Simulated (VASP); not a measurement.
WO3:

```
W O
1.0
     7.29800    0.00000    0.00000
    -3.64900    6.32025    0.00000
     0.00000    0.00000    3.89900
W O
3 9
Direct
  0.00000 0.50000 0.00000
  0.50000 0.50000 0.00000
  0.50000 0.00000 0.00000
  0.42400 0.21200 0.00000
  0.21200 0.78800 0.00000
  0.78800 0.57600 0.00000
  0.57600 0.78800 0.00000
  0.78800 0.21200 0.00000
  0.21200 0.42400 0.00000
  0.00000 0.50000 0.50000
  0.50000 0.50000 0.50000
  0.50000 0.00000 0.50000
```

- Program: VASP 6.6.1
- Task: single point
- Functional: PBE
- Potentials or basis: VASP PAW PBE potentials, release 64 (W_sv, O)
- Cutoff: 520 eV
- k mesh: 4 × 4 × 7
- Occupations: fermi-dirac, width 0.05 eV
- Spin: no spin polarisation

On this cell: pressure 4.8 GPa; largest force 0.155 eV/Å; band gap on the k mesh 0.66 eV, indirect (least direct gap 1.51 eV).

The same run follows on a disturbed copy (atoms moved at random, drawn with an rms of 0.05 Å):

```
W O
1.0
     7.29800    0.00000    0.00000
    -3.64900    6.32025    0.00000
     0.00000    0.00000    3.89900
W O
3 9
Direct
  0.99447 0.49700 0.00194
  0.49971 0.49405 0.00250
  0.49897 0.99540 0.00373
  0.42099 0.20788 0.99700
  0.21063 0.78448 0.00000
  0.79255 0.57769 0.00748
  0.57344 0.79483 0.00145
  0.78987 0.21287 0.01121
  0.21179 0.42193 0.99519
  0.99820 0.49947 0.49959
  0.50887 0.50692 0.49813
  0.50750 0.00387 0.50527
```

Q: What does the disturbed cell give?

A: The energy moves by +12.8 meV/atom; pressure 5.2 GPa; largest force 2.623 eV/Å; band gap on the k mesh 0.65 eV, indirect (least direct gap 1.49 eV).

Forces on the atoms (eV/Å):
```
W    1.108 -0.084  0.013
W   -1.006 -0.054  0.191
W   -0.234 -0.086  0.030
O   -0.791  1.313  0.039
O    0.090  0.653  0.083
O   -1.389  0.376 -0.225
O    1.687 -2.008 -0.031
O   -0.039 -0.321 -0.158
O    0.875  0.211  0.050
O    0.083 -0.014  0.176
O   -0.017 -0.076 -0.031
O   -0.367  0.089 -0.137
```

Stress tensor (GPa, compression positive):
```
12.38 -2.24 -0.15
-2.24 11.11 -0.12
-0.15 -0.12 -7.74
```

Caveats: spin-orbit coupling is left out, which moves the levels of the heavy elements; an odd mesh through Γ misses points on the zone boundary, where band edges often lie.

Cost: of two timed runs behind this (PBE single point; inputs of 12 atoms), the shorter took 3.6 min of wall time and the longer 13 min, on one MPI rank of Intel Xeon Platinum 8259CL (Skylake/Cascade Lake). Launch command: `mpirun -np 1 vasp_std > vasp.out`. The hosts were shared with other jobs, which can slow a run.
